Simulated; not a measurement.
**Calculated electric field gradients for YH₃O₃**

The cell is a Materials Project structure (computed, not necessarily an observed phase), atoms as given.

```
CELL_PARAMETERS angstrom
6.36312 0.00000 0.00000
-3.18156 5.51062 0.00000
0.00000 0.00000 3.55261
ATOMIC_POSITIONS crystal
Y 0.33333 0.66667 0.25000
Y 0.66667 0.33333 0.75000
H 0.86155 0.14016 0.25000
H 0.72140 0.86155 0.75000
H 0.27860 0.13845 0.25000
H 0.13845 0.85984 0.75000
H 0.14016 0.27860 0.75000
H 0.85984 0.72140 0.25000
O 0.60315 0.68869 0.75000
O 0.68869 0.08553 0.25000
O 0.39685 0.31131 0.25000
O 0.31131 0.91447 0.75000
O 0.08553 0.39685 0.75000
O 0.91447 0.60315 0.25000
```

Atoms are numbered from 1 in the order listed; like atoms form one site, named after its first atom.

The numbers come from a DFT calculation (PBE, plane waves and PAW, scalar-relativistic, 420 eV cutoff, Γ-centred 4×4×6 k-points, Fermi–Dirac smearing 0.02 eV).

C_Q = eQV_zz/h, which is 24.18 MHz for Q = 1 b and V_zz = 10²¹ V/m²; η = (V_xx − V_yy)/V_zz. Directions are in the Cartesian axes of the cell vectors above, for the atom listed; none is given where the gradient is under 0.02 or η is above 0.95.

Question: Which values are expected at the nuclei?

Answer: 

```tsv
site	first atom	first shell	V_zz (10²¹ V/m²)	η	direction of V_zz (x, y, z)
Y	1	9 O at 2.43–2.49 Å	-4.70	0.00	0.00 0.00 1.00
H	3	1 O at 0.97 Å	4.23	0.02	0.96 0.29 0.00
O	9	1 H at 0.97 Å; also 3 Y at 2.43–2.49 Å	12.16	0.06	0.26 0.97 0.00
```

An axis of threefold or higher order runs through Y, so V_zz lies along it and η is zero. At H V_zz points along its bond to O (within 1°). At O V_zz points along its bond to H (within 3°).

Without spin–orbit coupling (the program notes it for Y) the gradients can shift by some per cent, and by up to a factor of two, as the program warns.

The run took 4.9 s of wall time (4.9 s of CPU time) and 0.5 GiB at its peak, on 1 thread of Intel Xeon 6975P-C (Granite Rapids) (x86_64; 2 cores open to the job, memory cap 2.5 GiB, no GPU), a shared host with a load of 0.2 a core.
